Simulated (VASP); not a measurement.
The system is TaCo.

```
CELL_PARAMETERS angstrom
3.06840 0.00000 0.00000
0.00000 3.06840 0.00000
0.00000 0.00000 3.06840
ATOMIC_POSITIONS crystal
Ta 0.00000 0.00000 0.00000
Co 0.50000 0.50000 0.50000
```

The cell comes from a database or a generator and needn't be the stable form of this composition.

Base run:

* Program: VASP 6.6.1
* Functional: TPSS
* Potentials or basis: VASP PAW PBE potentials, release 64 (Ta_pv, Co)
* Cutoff: 520 eV
* k mesh: 9 × 9 × 9
* Occupations: fermi-dirac, width 0.05 eV
* Spin: collinear spin, ferromagnetic start
* Starting moments: [0.0, 2.0] μB

Its results: pressure -1.8 GPa; net moment 1.79 μB per cell; site moments Ta +0.25; Co +1.48 μB.

The run is repeated on the same cell with these changes: functional from TPSS to revTPSS. What comes out?

Pressure -4.1 GPa; net moment 1.81 μB per cell; site moments Ta +0.24; Co +1.50 μB.

Caveats: the PAW data sets were made with another functional, which shifts forces and pressure a little.

Wall-clock times with 2 atoms in the input: TPSS band structure, 72 s; revTPSS band structure, 98 s. They ran on one MPI rank of Intel Xeon 6975P-C (Granite Rapids). Launch command: `mpirun -np 1 vasp_std > vasp.out`. This isn't a like-for-like benchmark. The hosts were shared, so the times are rough.
